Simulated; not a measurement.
The system is Ta2O5.

```
Ta O
1.0
    -2.65173    2.65173    4.79352
     2.65173   -2.65173    4.79352
     2.65173    2.65173   -4.79352
Ta O
2 5
Direct
  0.80191 0.80191 0.00000
  0.19809 0.19809 0.00000
  0.50000 0.50000 0.50000
  0.00000 0.00000 0.50000
  0.00000 0.50000 0.00000
  0.50000 0.00000 0.00000
  0.00000 0.00000 0.00000
```

The cell comes from a database or a generator and needn't be the stable form of this composition.

| Item | Value |
| --- | --- |
| Program | unnamed code |
| Task | relaxation of cell and atoms |
| Functional | PBEsol |
| Dispersion | D4 |
| Potentials or basis | built-in PAW |
| Cutoff | 420 eV (not typed: the program's choice for these potentials) |
| k mesh | 7 × 7 × 7 |
| Occupations | fermi-dirac, width 0.05 eV |
| Spin | no spin polarisation |

At the start: volume 19.26 Å³/atom.

Problem. Where does the relaxation end?

Solution. It ends after 7 steps and the volume is 18.72 Å³/atom (-2.8 %); space group I4/mmm (No. 139, to 0.05 Å).

Step by step:
| step | energy change (eV) | largest force (eV/Å) | volume (Å³) |
| --- | --- | --- | --- |
| 1 | 0.0000 | 0.1206 | 134.83 |
| 2 | -0.0739 | 0.0744 | 130.62 |
| 3 | -0.0734 | 0.0191 | 131.11 |
| 4 | -0.0734 | 0.0057 | 131.13 |
| 5 | -0.0639 | 0.0058 | 131.13 |
| 6 | -0.0643 | 0.0036 | 131.02 |
| 7 | -0.0640 | 0.0035 | 131.02 |

Final structure:
```
Ta O
1.0
    -2.61850    2.61850    4.77710
     2.61850   -2.61850    4.77710
     2.61850    2.61850   -4.77710
Ta O
2 5
Direct
  0.80315 0.80315 0.00000
  0.19685 0.19685 0.00000
  0.50000 0.50000 0.50000
  0.00000 0.00000 0.50000
  0.00000 0.50000 0.00000
  0.50000 0.00000 0.00000
  0.00000 0.00000 0.00000
```

Caveat: the plane-wave basis is chosen anew once the cell has moved, so the energies of steps on either side of that aren't comparable; the pressure holds a Pulay correction of +0.5 GPa for the finite cutoff; the PAW data sets come from PBE, with cores solved anew for the run's functional, which leaves a small shift of forces and pressure.

Timing: the PBEsol+D4 cell relaxation behind this (7 atoms in its input) took 25 s (wall time) on 4 threads of Arm Neoverse V1, with a peak memory of 0.57 GiB. The command was `dft run input.yaml --threads 4 --pin off --max-ram 11264MiB --backend cpu --events-out ev --progress --plain --runs-dir out`. The host was shared with other jobs. The program was a development build.
